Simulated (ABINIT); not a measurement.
# Li2S (Fm-3m) in ABINIT: a series of runs

One crystal, Li2S, is run at these levels: WC, PBEsol, RPBE, RPBE+D3; tasks: band structure, equation of state.

All numbers are computed with ABINIT 10.8.3 (patched build); they aren't measurements. Logs are shortened: lines on timing, memory, paths and dates and some standing lists are left out, and cuts for length are marked. The log counts tension as positive stress, the text compression.

**1. The crystal as given**

The structure is cubic, space group Fm-3m (No. 225). The conventional cell has a = 5.689 Å, b = 5.689 Å, c = 5.689 Å, α = 90.00°, β = 90.00°, γ = 90.00°. S (site symmetry m-3m) is surrounded by 8 Li at 2.46 Å. Around Li (site symmetry -43m) lie 4 S at 2.46 Å.

**2. Band structure, WC**

The input, run.abi:

```
# Datasets: ground state, then fixed potential
ndtset 2

# Pseudopotentials
pp_dirpath "./"
pseudos "S.GGA_PBE-JTH.xml, Li.GGA_PBE-JTH.xml"

# Structure
acell 7.6018588769 7.6018588769 7.6018588769
rprim
     0.0000000000     0.7071067812     0.7071067812
     0.7071067812     0.0000000000     0.7071067812
     0.7071067812     0.7071067812     0.0000000000
ntypat 2
znucl 16 3
natom 3
typat 1 2 2
xred
     0.0000000000     0.0000000000     0.0000000000
     0.7500000000     0.7500000000     0.7500000000
     0.2500000000     0.2500000000     0.2500000000

# Plane-wave basis
ecut 20.0
pawecutdg 40.0

# Exchange and correlation
ixc 23

# Bands and occupations
occopt 3
tsmear 0.00183747

# SCF cycle
nstep 100

# Output
iomode 3
prtwf 0
prteig 0
prtebands 0
enunit 1
prtden1 1

# Dataset 1
kptopt1 1
ngkpt1 8 8 8
nshiftk1 1
shiftk1 0.0 0.0 0.0
nband1 10
tolvrs1 1.0e-9

# Dataset 2: bands along G-X-W-K-G-L-U-W-L-K
iscf2 -2
getden2 1
nband2 14
nbdbuf2 2
tolwfr2 1.0e-12
kptopt2 -9
ndivsm2 6
prteig2 1
kptbounds2
     0.0000000000     0.0000000000     0.0000000000
     0.5000000000     0.0000000000     0.5000000000
     0.5000000000     0.2500000000     0.7500000000
     0.3750000000     0.3750000000     0.7500000000
     0.0000000000     0.0000000000     0.0000000000
     0.5000000000     0.5000000000     0.5000000000
     0.6250000000     0.2500000000     0.6250000000
     0.5000000000     0.2500000000     0.7500000000
     0.5000000000     0.5000000000     0.5000000000
     0.3750000000     0.3750000000     0.7500000000
```

Potentials or basis: JTH PAW PBE v2.0.

The run is started by

```bash
$ abinit run.abi > log 2>&1
```

run.abo:

```text
.Version 10.8.3 of ABINIT
 DATASET    1 : space group Fm -3 m (#225); Bravais cF (face-center cubic)
================================================================================
 Values of the parameters that define the memory need for DATASET  1.
     intxc =       0    ionmov =       0      iscf =      17    lmnmax =       9
     lnmax =       5     mgfft =      32  mpssoang =       2    mqgrid =    3001
     natom =       3  nloc_mem =       2    nspden =       1   nspinor =       1
    nsppol =       1      nsym =      48    n1xccc =       1    ntypat =       2
    occopt =       3   xclevel =       2
       mpw =        1338          nfft =       32768          nkpt =          29
 PAW method is used; the additional fine FFT grid is defined by:
   mgfftf=        45    nfftf =     91125
================================================================================
================================================================================

 DATASET    2 : space group Fm -3 m (#225); Bravais cF (face-center cubic)
================================================================================
 Values of the parameters that define the memory need for DATASET  2.
     intxc =       0    ionmov =       0      iscf =      -2    lmnmax =       9
     lnmax =       5     mgfft =      32  mpssoang =       2    mqgrid =    3001
     natom =       3  nloc_mem =       2    nspden =       1   nspinor =       1
    nsppol =       1      nsym =      48    n1xccc =       1    ntypat =       2
    occopt =       3   xclevel =       2
       mpw =        1359          nfft =       32768          nkpt =         103
 PAW method is used; the additional fine FFT grid is defined by:
   mgfftf=        45    nfftf =     91125
================================================================================
================================================================================

--------------------------------------------------------------------------------
------------- Echo of variables that govern the present computation ------------
--------------------------------------------------------------------------------
 -outvars: echo values of preprocessed input variables --------
            acell      7.6018588769E+00  7.6018588769E+00  7.6018588769E+00 Bohr
              amu      3.20660000E+01  6.94100000E+00
             ecut      2.00000000E+01 Hartree
           enunit           1
           getden1          0
           getden2          1
             iscf1         17
             iscf2         -2
                       outvar_i_n : Printing only first  50 k-points.
              ixc          23
           jdtset        1    2
                       outvar_i_n : Printing only first  50 k-points.
           kptopt1          1
           kptopt2         -9
         kptrlatt        8    0    0      0    8    0      0    0    8
          kptrlen1     6.08148710E+01
          kptrlen2     3.00000000E+01
            natom           3
            nband1         10
            nband2         14
           nbdbuf1          0
           nbdbuf2          2
           ndtset           2
           ndivsm1          0
           ndivsm2          6
            ngfft          32      32      32
          ngfftdg          45      45      45
             nkpt1         29
             nkpt2        103
            nstep         100
             nsym          48
           ntypat           2
           occopt           3
        pawecutdg      4.00000000E+01 Hartree
         pawxcdev           0
        prtebands           0
           prteig1          0
           prteig2          1
            prtwf           0
            rprim      0.0000000000E+00  7.0710678120E-01  7.0710678120E-01
                       7.0710678120E-01  0.0000000000E+00  7.0710678120E-01
                       7.0710678120E-01  7.0710678120E-01  0.0000000000E+00
           shiftk1     0.00000000E+00  0.00000000E+00  0.00000000E+00
           shiftk2     5.00000000E-01  5.00000000E-01  5.00000000E-01
          spgroup         225
[... 266 lines left out ...]
 Non-SCF case, kpt    1 (  0.00000  0.00000  0.00000), residuals and eigenvalues=
  3.01E-13  3.71E-13  4.45E-13  7.23E-13  7.78E-13  7.79E-13  6.42E-13  2.80E-13
  9.49E-13  9.40E-14  7.55E-13  2.37E-13  9.46E-13  7.23E-13
 -1.5700E+00 -1.5683E+00 -3.6700E-01  3.8804E-02  3.8804E-02  3.8804E-02
  1.8910E-01  2.6547E-01  2.6547E-01  2.6547E-01  4.4667E-01  4.4667E-01
  4.9211E-01  4.9211E-01
 Non-SCF case, kpt    2 (  0.02941  0.00000  0.02941), residuals and eigenvalues=
  4.21E-13  2.25E-13  8.68E-13  6.45E-13  5.17E-13  6.31E-13  6.39E-13  5.47E-13
  3.05E-13  9.91E-14  9.41E-13  2.79E-13  6.27E-13  2.69E-06
 -1.5700E+00 -1.5683E+00 -3.6683E-01  3.7546E-02  3.8177E-02  3.8177E-02
  1.9062E-01  2.6572E-01  2.6656E-01  2.6656E-01  4.3592E-01  4.4718E-01
[... 593 lines left out ...]
  2.1660E-01  3.3275E-01  3.6074E-01  3.7102E-01  4.1770E-01  4.2916E-01
  5.5211E-01  6.1987E-01
 Non-SCF case, kpt  102 (  0.38750  0.38750  0.72500), residuals and eigenvalues=
  3.71E-13  4.05E-13  3.42E-13  9.26E-13  5.96E-13  2.44E-13  7.27E-13  7.57E-13
  3.03E-13  7.28E-13  6.78E-13  2.76E-13  5.77E-08  1.31E-04
 -1.5692E+00 -1.5690E+00 -3.4638E-01 -4.3623E-02 -3.1059E-02 -2.1025E-03
  2.0885E-01  3.3482E-01  3.7660E-01  3.7729E-01  4.1658E-01  4.2661E-01
  5.5323E-01  6.2058E-01
 Non-SCF case, kpt  103 (  0.37500  0.37500  0.75000), residuals and eigenvalues=
  7.94E-13  1.95E-13  7.37E-13  2.95E-13  8.63E-13  2.65E-13  7.00E-13  2.80E-13
  3.45E-13  6.19E-13  4.24E-13  4.05E-13  6.08E-09  1.97E-04
 -1.5692E+00 -1.5690E+00 -3.4613E-01 -3.9098E-02 -3.4911E-02 -4.2707E-03
  2.0193E-01  3.3170E-01  3.8376E-01  3.8751E-01  4.2038E-01  4.3108E-01
  5.4970E-01  6.1545E-01

--- !ResultsGS
iteration_state: {dtset: 2, }
comment   : Summary of ground state results
lattice_vectors:
- [  0.0000000,   5.3753260,   5.3753260, ]
- [  5.3753260,   0.0000000,   5.3753260, ]
- [  5.3753260,   5.3753260,   0.0000000, ]
lattice_lengths: [   7.60186,    7.60186,    7.60186, ]
lattice_angles: [ 60.000,  60.000,  60.000, ] # degrees, (23, 13, 12)
lattice_volume:   3.1063073E+02
convergence: {deltae:  0.000E+00, res2:  0.000E+00, residm:  9.999E-13, diffor:  0.000E+00, }
etotal    :  -2.54356067E+01
entropy   :   0.00000000E+00
fermie    :   1.00742782E-01
cartesian_stress_tensor: null
pressure_GPa: null
xred      :
- [  0.0000E+00,   0.0000E+00,   0.0000E+00,  S]
- [  7.5000E-01,   7.5000E-01,   7.5000E-01, Li]
- [  2.5000E-01,   2.5000E-01,   2.5000E-01, Li]
cartesian_forces: null
force_length_stats: {min: null, max: null, mean: null, }
...

 Integrated electronic density in atomic spheres:
 ------------------------------------------------
 Atom  Sphere_radius  Integrated_density
    1        1.90380          3.63339539
    2        1.60265          2.07608805
    3        1.60265          2.07608805

================================================================================

 ----iterations are completed or convergence reached----

 Mean square residual over all n,k,spin=   48.452E-14; max=  99.994E-14
 reduced coordinates (array xred) for    3 atoms
       0.000000000000      0.000000000000      0.000000000000
       0.750000000000      0.750000000000      0.750000000000
       0.250000000000      0.250000000000      0.250000000000

 cartesian coordinates (angstrom) at end:
    1      0.00000000000000     0.00000000000000     0.00000000000000
    2      4.26674999717159     4.26674999717159     4.26674999717159
    3      1.42224999905720     1.42224999905720     1.42224999905720
 length scales=  7.601858876900  7.601858876900  7.601858876900 bohr
              =  4.022730475427  4.022730475427  4.022730475427 angstroms
 Eigenvalues (   eV  ) for nkpt= 103  k points:
 kpt#   1, nband= 14, wtk=  1.00000, kpt=  0.0000  0.0000  0.0000 (reduced coord)
 -42.72261  -42.67669   -9.98647    1.05591    1.05591    1.05591    5.14557    7.22378
   7.22378    7.22378   12.15455   12.15455   13.39102   13.39102
 kpt#   2, nband= 14, wtk=  1.00000, kpt=  0.0294  0.0000  0.0294 (reduced coord)
 -42.72226  -42.67681   -9.98207    1.02168    1.03886    1.03886    5.18711    7.23066
   7.25344    7.25344   11.86199   12.16845   13.42146   13.42172
 kpt#   3, nband= 14, wtk=  1.00000, kpt=  0.0588  0.0000  0.0588 (reduced coord)
 -42.72101  -42.67673   -9.96897    0.92434    0.98912    0.98912    5.30363    7.25142
   7.34143    7.34143   11.33080   12.21032   13.51280   13.51280
 kpt#   4, nband= 14, wtk=  1.00000, kpt=  0.0882  0.0000  0.0882 (reduced coord)
 -42.72014  -42.67729   -9.94753    0.77722    0.91053    0.91053    5.47277    7.28510
   7.48276    7.48276   10.79279   12.27992   13.66468   13.66468
 kpt#   5, nband= 14, wtk=  1.00000, kpt=  0.1176  0.0000  0.1176 (reduced coord)
 -42.71924  -42.67763   -9.91829    0.59647    0.80865    0.80865    5.66151    7.33072
   7.67274    7.67274   10.31622   12.37670   13.87659   13.87659
 kpt#   6, nband= 14, wtk=  1.00000, kpt=  0.1471  0.0000  0.1471 (reduced coord)
 -42.71814  -42.67878   -9.88202    0.39677    0.68979    0.68979    5.82788    7.38678
[... 278 lines left out ...]
 -42.69814  -42.69704   -9.47173   -1.55906   -0.30974    0.18332    6.36115    8.49069
   8.92353    9.98992   11.65444   12.04551   14.77003   16.44327
 kpt# 100, nband= 14, wtk=  1.00000, kpt=  0.4125  0.4125  0.6750 (reduced coord)
 -42.69845  -42.69649   -9.45363   -1.44651   -0.50821    0.09597    6.12195    8.82130
   9.35915   10.02518   11.47573   11.83705   14.91172   16.68300
 kpt# 101, nband= 14, wtk=  1.00000, kpt=  0.4000  0.4000  0.7000 (reduced coord)
 -42.69894  -42.69577   -9.43763   -1.32127   -0.68994    0.01452    5.89399    9.05447
   9.81636   10.09603   11.36620   11.67799   15.02377   16.86765
 kpt# 102, nband= 14, wtk=  1.00000, kpt=  0.3875  0.3875  0.7250 (reduced coord)
 -42.69934  -42.69499   -9.42544   -1.18705   -0.84516   -0.05721    5.68312    9.11092
  10.24791   10.26661   11.33563   11.60857   15.05412   16.88691
 kpt# 103, nband= 14, wtk=  1.00000, kpt=  0.3750  0.3750  0.7500 (reduced coord)
 -42.69983  -42.69400   -9.41866   -1.06391   -0.94998   -0.11621    5.49485    9.02602
  10.44273   10.54457   11.43923   11.73025   14.95811   16.74718

== END DATASET(S) ==============================================================
================================================================================

 -outvars: echo values of variables after computation  --------
            acell      7.6018588769E+00  7.6018588769E+00  7.6018588769E+00 Bohr
           etotal1    -2.5435606657E+01
            fcart1     5.2179882563E-31  2.6089941281E-30 -5.2179882563E-31
                      -1.0435976513E-29  1.0435976513E-30  7.3051835588E-30
                       9.9141776869E-30 -3.6525917794E-30 -6.7833847332E-30
            rprim      0.0000000000E+00  7.0710678120E-01  7.0710678120E-01
                       7.0710678120E-01  0.0000000000E+00  7.0710678120E-01
                       7.0710678120E-01  7.0710678120E-01  0.0000000000E+00
           strten1     3.0345504849E-05  3.0345504849E-05  3.0345504849E-05
                       0.0000000000E+00  0.0000000000E+00  0.0000000000E+00
           xangst      0.0000000000E+00  0.0000000000E+00  0.0000000000E+00
                       4.2667499972E+00  4.2667499972E+00  4.2667499972E+00
                       1.4222499991E+00  1.4222499991E+00  1.4222499991E+00
             xred      0.0000000000E+00  0.0000000000E+00  0.0000000000E+00
                       7.5000000000E-01  7.5000000000E-01  7.5000000000E-01
                       2.5000000000E-01  2.5000000000E-01  2.5000000000E-01
 Calculation completed.
```

It took 47 s on 1 thread of Arm Neoverse V1, shared host; peak memory 0.14 GiB.

What came out:

```yaml
Free_energy: -692.1381 eV
Pressure: -0.9 GPa
Band_gap_on_the_k_mesh: 3.21 eV, indirect (least direct gap 4.09 eV)
Band_gap_along_the_path: 3.21 eV, indirect (least direct gap 4.09 eV)
Valence_electrons_inside_the_program's_atomic_spheres: S 3.63; Li 2.08
```

Levels at the corners of the path, in eV from the valence-band top:
```csv
point,band 3,band 4,band 5,band 6,band 7,band 8,band 9,band 10
Γ,-11.04,0.00,0.00,0.00,4.09,6.17,6.17,6.17
X,-10.47,-2.21,-1.45,-1.45,3.21,7.02,11.02,11.02
W,-10.46,-1.86,-1.86,-1.81,5.33,7.19,8.84,8.84
K,-10.47,-2.12,-2.01,-1.17,4.44,7.97,9.39,9.49
Γ,-11.04,0.00,0.00,0.00,4.09,6.17,6.17,6.17
L,-10.60,-2.94,-0.52,-0.52,6.01,6.49,6.49,8.23
U,-10.47,-2.12,-2.01,-1.17,4.44,7.97,9.39,9.49
W,-10.46,-1.86,-1.86,-1.81,5.33,7.19,8.84,8.84
L,-10.60,-2.94,-0.52,-0.52,6.01,6.49,6.49,8.23
K,-10.47,-2.12,-2.01,-1.17,4.44,7.97,9.39,9.49
```

Caveat: the PAW data sets were made with another functional, which shifts forces and pressure a little.

**3. Band structure, PBEsol**

run.abi, as its differences from that of step 2:

```diff
@@ -5,6 +5,6 @@
 pp_dirpath "./"
-pseudos "S.GGA_PBE-JTH.xml, Li.GGA_PBE-JTH.xml"
+pseudos "S.upf, Li.upf"
 
 # Structure
-acell 7.6018588769 7.6018588769 7.6018588769
+acell 4.0227304782 4.0227304782 4.0227304782 Angstrom
 rprim
@@ -23,7 +23,6 @@
 # Plane-wave basis
-ecut 20.0
-pawecutdg 40.0
+ecut 1006.821291 eV
 
 # Exchange and correlation
-ixc 23
+ixc -116133
 
@@ -31,3 +30,3 @@
 occopt 3
-tsmear 0.00183747
+tsmear 0.05 eV
 
@@ -50,3 +49,3 @@
 nband1 10
-tolvrs1 1.0e-9
+tolvrs1 1.0e-10
 
@@ -59,3 +58,3 @@
 kptopt2 -9
-ndivsm2 6
+ndivsm2 5
 prteig2 1
```

Potentials or basis: PseudoDojo NC SR PBEsol v0.4.1 standard.

The run is started by

```bash
$ abinit run.abi > log 2>&1
```

Wall time 1.7 min (1 thread of Arm Neoverse V1, shared host); peak memory 0.14 GiB.

Results (log left out):

- Free energy: -693.2094 eV
- Pressure: -0.8 GPa
- Band gap on the k mesh: 3.22 eV, indirect (least direct gap 4.12 eV)
- Band gap along the path: 3.22 eV, indirect (least direct gap 4.12 eV)
- Valence electrons inside the program's atomic spheres: S 3.96; Li 2.27

Levels at the corners of the path, in eV from the valence-band top:
```
point  band 2  band 3  band 4  band 5  band 6  band 7  band 8  band 9  band 10  band 11
    Γ  -43.46  -11.03    0.00    0.00    0.00    4.12    6.14    6.14     6.14    11.06
    X  -43.48  -10.46   -2.20   -1.45   -1.45    3.22    7.01   11.01    11.01    12.03
    W  -43.48  -10.45   -1.86   -1.86   -1.81    5.34    7.18    8.82     8.82    11.84
    K  -43.48  -10.46   -2.12   -2.00   -1.17    4.45    7.96    9.38     9.48    10.37
    Γ  -43.46  -11.03    0.00    0.00    0.00    4.12    6.14    6.14     6.14    11.06
    L  -43.48  -10.59   -2.94   -0.52   -0.52    6.01    6.47    6.47     8.26    12.74
    U  -43.48  -10.46   -2.12   -2.00   -1.17    4.45    7.96    9.38     9.48    10.37
    W  -43.48  -10.45   -1.86   -1.86   -1.81    5.34    7.18    8.82     8.82    11.84
    L  -43.48  -10.59   -2.94   -0.52   -0.52    6.01    6.47    6.47     8.26    12.74
    K  -43.48  -10.46   -2.12   -2.00   -1.17    4.45    7.96    9.38     9.48    10.37
```

(Continued in part 2 of 2.)
